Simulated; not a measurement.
Eu on a Zn site + Zn on an Eu site in EuZn2P2

Level of theory: PBEsol, collinear spin, scalar-relativistic; plane waves to 420 eV (PAW set soft_2), k-mesh 3×3×3.

The relaxed host crystal (no gap at this level of theory):

```yaml
crystal:
  lattice:
    - [4.01936, 0.00000, 0.00000]
    - [-2.00968, 3.48087, 0.00000]
    - [0.00000, 0.00000, 6.72334]
  atoms:
    - { symbol: Eu, position: [0.00000, 0.00000, 0.00000] }
    - { symbol: P, position: [0.66667, 0.33333, 0.73496] }
    - { symbol: P, position: [0.33333, 0.66667, 0.26504] }
    - { symbol: Zn, position: [0.66667, 0.33333, 0.36420] }
    - { symbol: Zn, position: [0.33333, 0.66667, 0.63580] }
```

Supercell of 20 atoms, rows of the matrix [[0,0,-1],[2,0,0],[-2,-2,0]] times the cell vectors; Eu on a Zn site at (0.667, 0.333, 0.364); Zn on an Eu site at (2.000, 1.000, 1.000) in fractions of the cell above. Atoms are relaxed at the host's cell, from a start shaken by 0.03 Å near the defect.

The largest move of an atom from its ideal place is 1.6 Å, so the cell rearranged and didn't merely relax: around the ideal place of the first change lie Eu 1.14 Å, P 2.25 Å, P 2.26 Å, P 2.79 Å, Zn 2.94 Å, Zn 2.95 Å, against P 2.41 Å, P 2.41 Å, P 2.41 Å, P 2.49 Å in the perfect crystal.

```csv
charge,moment of the cell (μB),gap of the cell on the mesh (eV)
0,27.91,0.00
```

At charge 0 the unpaired electrons sit on atoms with moments (μB): 4 Eu of 6.62.

No formation energy is given, since most atoms moved, by that rearrangement or by a distortion of the host itself.

Relaxed cell at charge 0:

```
EuZn2P2 Eu_Zn+Zn_Eu charge 0
1.0
     0.0000    0.0000   -6.7233
     8.0387    0.0000    0.0000
    -4.0194   -6.9617    0.0000
Eu Zn P
4 8 8
Direct
  0.0227 0.9836 0.0078
  0.0083 0.9805 0.5211
  0.0227 0.4938 0.5180
  0.5618 0.2413 0.2602
  0.9238 0.5494 0.9522
  0.6696 0.6701 0.3362
  0.6696 0.1655 0.8314
  0.6272 0.6577 0.8439
  0.3736 0.8311 0.1980
  0.1887 0.3932 0.1084
  0.3753 0.8025 0.6991
  0.3736 0.3036 0.6705
  0.2230 0.1434 0.3581
  0.3192 0.6546 0.3643
  0.3192 0.1372 0.8470
  0.2512 0.6332 0.8684
  0.7336 0.8572 0.1789
  0.8486 0.3813 0.1203
  0.7447 0.8218 0.6799
  0.7336 0.3227 0.6444
```

Caveats: 4f shell without a U, which puts 4f levels too near the Fermi level; open f or d shells may hold a state above the lowest; most atoms moved far, the host may distort by itself; small supercell, so energies and levels can be off by tenths of an eV; one random start near the defect, so other minima are possible.

Wall time of the runs, where recorded: PBEsol single point (20 atoms), 18 s; PBEsol cell relaxation (5 atoms), 28 s; PBEsol relaxation (20 atoms), 13 min. They ran on 8 threads of Arm Neoverse V2. Launch command: `dft run input.yaml --threads 8 --pin off --max-ram 14336MiB --backend cpu --events-out ev --progress --plain --runs-dir out`. Each time covers all that its run computed. The machines were shared, so the times are rough. The program was a development build.
